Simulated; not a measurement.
**CaZn2P2, one cell by several methods**

```
Ca Zn P
1.0
     4.03800    0.00000    0.00000
    -2.01900    3.49701    0.00000
     0.00000    0.00000    6.83600
Ca Zn P
1 2 2
Direct
  0.00000 0.00000 0.00000
  0.33333 0.66667 0.63180
  0.66667 0.33333 0.36820
  0.33333 0.66667 0.26060
  0.66667 0.33333 0.73940
```

Atoms are numbered in the order listed.

The cell is COD entry 7221217, as deposited and not checked against the literature; nothing was relaxed.

Levels of theory: DFT, PBE, PAW with the program's default frozen-core files, scalar-relativistic; DFT, PBE, all-electron PAW with datasets made for the crystal, scalar-relativistic; DFT, PBE, all-electron LAPW, scalar-relativistic.

For PAW: a Γ-centred 10×10×5 k mesh, Fermi–Dirac smearing of 0.05 eV, cutoff 420 eV, no spin polarisation. The crystal-made all-electron datasets (AE datasets) take a cutoff of 240 eV at this cell. LAPW targets a basis error of 0.5 meV/atom. The runs share mesh, smearing and spin set-up. Plane-wave (PAW) pressures include the program's estimate of the Pulay term.

Stress and pressure are positive in compression.

Levels count from the top of the valence band.

```
                             quantity     PAW  AE datasets    LAPW
                       pressure (GPa)    0.08         0.07    0.07
                      stress xx (GPa)    0.12         0.11    0.11
                      stress zz (GPa)    0.00        -0.01   -0.01
               force on Zn2, z (eV/Å)   0.048        0.048   0.048
                force on P4, z (eV/Å)   0.066        0.065   0.064
                        band gap (eV)   0.882        0.884   0.884
       highest filled level at A (eV)  -0.756       -0.756  -0.756
         lowest empty level at A (eV)   1.069        1.072   1.072
       highest filled level at Γ (eV)   0.000        0.000   0.000
         lowest empty level at Γ (eV)   1.013        1.015   1.015
field gradient Vzz at Zn2 (10²¹ V/m²)    1.27         1.28       –
 field gradient Vzz at P4 (10²¹ V/m²)   -0.49        -0.49       –
```

Cost: 3 timed runs behind this (inputs of 5 atoms) took 19 to 45 s of wall time each, on 2 threads (processor not recorded). The program was a development build.
